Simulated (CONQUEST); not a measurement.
Crystal: AlAs.

```xyz
4
Lattice="4.0028 0.0000 0.0000 0.0000 4.0028 0.0000 0.0000 0.0000 5.6608" Properties=species:S:1:pos:R:3 pbc="T T T"
As    1.9502    3.9937    4.2431
As    3.9516    1.9923    1.4127
Al    1.9962    2.0192    2.7889
Al    3.9976    0.0178    5.6193
```

The cell isn't the ideal one: atoms moved at random, drawn with an rms of 0.05 Å.

Base run:

```yaml
Program: CONQUEST 1.3
Functional: PBE
Potentials_or_basis: PseudoDojo NC PBE, SZ, linear scaling with L range 14 bohr, grid cutoff 120 Ha
Occupations: none (density matrix without k points)
Spin: no spin polarisation
```

Its results: pressure 12.8 GPa; largest force 0.949 eV/Å.

Question: The run is repeated on the same cell with these changes: potentials or basis from PseudoDojo NC PBE, SZ, linear scaling with L range 14 bohr, grid cutoff 120 Ha to PseudoDojo NC PBE, SZ, linear scaling with L range 18 bohr, grid cutoff 120 Ha. What comes out?

Answer: Pressure 9.6 GPa; largest force 0.916 eV/Å.

Caveats: the atomic basis is small; the density matrix is cut off at a finite range, which raises the energy and shifts forces and pressure; the basis of atomic orbitals isn't converged, which shifts pressures, moduli and gaps.

Run times: of two timed runs behind this (PBE single point), the shorter needed 2.3 min of wall time and the longer 4.2 min, on one thread of Intel Xeon Platinum 8259CL (Skylake/Cascade Lake). Launch command: `OMP_NUM_THREADS=1 Conquest`. The hosts were shared with other jobs, which can slow a run.
